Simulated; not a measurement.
Space group P4_122 (No. 91). a = 6.034 Å, b = 6.034 Å, c = 8.475 Å, α = 90.00°, β = 90.00°, γ = 90.00°
| atom | site | symmetry | x | y | z |
| --- | --- | --- | --- | --- | --- |
| Mg | 4a | .2. | 0.0000 | 0.2497 | 0.0000 |
| Mg | 4c | ..2 | 0.2522 | 0.2522 | 0.3750 |
| Ti | 4b | .2. | 0.2365 | 0.5000 | 0.7500 |
| O | 8d | 1 | 0.0274 | 0.2633 | 0.7517 |
| O | 8d | 1 | 0.2611 | 0.4839 | 0.9827 |

Equation of state of this Mg$_{2}$TiO$_{4}$ structure (not necessarily the ground state), with shape and atoms relaxed at each volume where symmetry leaves them free. These are results of DFT PBE, scalar-relativistic, plane waves, PAW, not measurements.

Settings: cutoff 420 eV, Γ-centred mesh 4×4×4 on the computed 28-atom cell, Gaussian smearing of 0.02 eV; no spin polarisation.

| V (Å³/atom) | E − E(largest V) (meV/atom) | P (GPa) | gap on mesh (eV) |
| --- | --- | --- | --- |
| 9.697 | 47.97 | 24.35 | 3.62 |
| 10.027 | 5.79 | 16.74 | 3.58 |
| 10.358 | -21.87 | 10.25 | 3.55 |
| 10.689 | -37.19 | 4.72 | 3.51 |
| 11.019 | -41.95 | 0.01 | 3.48 |
| 11.350 | -37.72 | -4.01 | 3.44 |
| 11.680 | -25.79 | -7.42 | 3.40 |
| 12.121 | 0.00 | -11.17 | 3.35 |

Fit a third-order Birch–Murnaghan equation to E(V).

V0 = 11.02 Å³/atom, B0 = 145 GPa, B0' = 4.3.

Cost: 8 runs of about 34 core-minutes in all, on Intel Xeon 6975P-C (Granite Rapids) (shared hosts).